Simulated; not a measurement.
# GdIn: a sweep of LAPW's basis error target

The task here is to estimate one member of a computed series from the others.

Method: DFT, PBEsol, all-electron LAPW, scalar-relativistic.

1 further run of the same task is left out (it didn't finish).

### Starting point

The structure is cubic, space group Pm-3m (No. 221). Conventional cell: a = 3.800 Å, b = 3.800 Å, c = 3.800 Å, α = 90.00°, β = 90.00°, γ = 90.00°. Around Gd (site symmetry m-3m) lie 8 In at 3.29 Å. Around In (site symmetry m-3m) lie 8 Gd at 3.29 Å.

Coordinates:

```xyz
2
Lattice="3.7997 0.0000 0.0000 0.0000 3.7997 0.0000 0.0000 0.0000 3.7997" Properties=species:S:1:pos:R:3 pbc="T T T"
Gd    0.0000    0.0000    0.0000
In    1.8998    1.8998    1.8998
```

Structure from a Materials Project entry, not relaxed further.

Atoms are numbered in the order of the input: Gd1, In2.

The first run:

input.yaml reads:

```yaml
crystal:
  lattice:
    - [3.79965897, 0.0, 0.0]
    - [0.0, 3.79965897, 0.0]
    - [0.0, 0.0, 3.79965897]
  atoms:
    - { symbol: Gd, position: [0.0, 0.0, 0.0], spin: 7.0 }
    - { symbol: In, position: [0.5, 0.5, 0.5] }
magnetization:
  spin_polarized: true
kpoints:
  mp_grid: { grid: [9, 9, 9] }
scf:
  occupations: { method: fermi_dirac, width: 0.05 }
hamiltonian:
  xc: pbesol
  pseudopotentials: { kind: all_electron, lapw: { basis_error: 0.03 } }
output:
  forces: true
  stress: true
  eigenvalues: true
```

On the command line:

```sh
$ dft run input.yaml --threads 1 --pin off --max-ram 3072MiB --backend cpu --events-out ev --progress --plain --runs-dir out
```

Steps of the session up to this table: With basis error target 0.03 eV/atom; With basis error target 0.01 eV/atom; With basis error target 0.003 eV/atom; With basis error target 0.0001 eV/atom.

One table of the session follows, with a row left open; its other results are not shown here.

```
basis error target (eV/atom)  pressure (GPa)
                        0.03           -2.30
                        0.01               ?
                       0.003           -2.36
                      0.0001           -2.36
```

**Question.** Estimate the row for basis error target (eV/atom) = 0.01.

Worked estimate for «pressure (GPa)». A straight line through the neighbours (0.03, -2.30) and (0.003, -2.36) gives -2.30 + (-2.36 + 2.30) × (0.01 − 0.03) / (0.003 − 0.03) = -2.34; a parabola fitted to 3 rows on both sides gives -2.35.

The run gave: pressure (GPa): -2.34. In «pressure (GPa)» the line misses by 0.00 and the parabola by -0.01.

Energies are those extrapolated to zero smearing.

To keep in mind: No U acts on the open f shell, so these are results of the method and may differ from the real material's.

Time and hardware: 4 timed runs behind this (inputs of 2 atoms) took 19 to 58 s of wall time each, on one thread of Arm Neoverse V1. The hosts were shared, and the program was a development build.
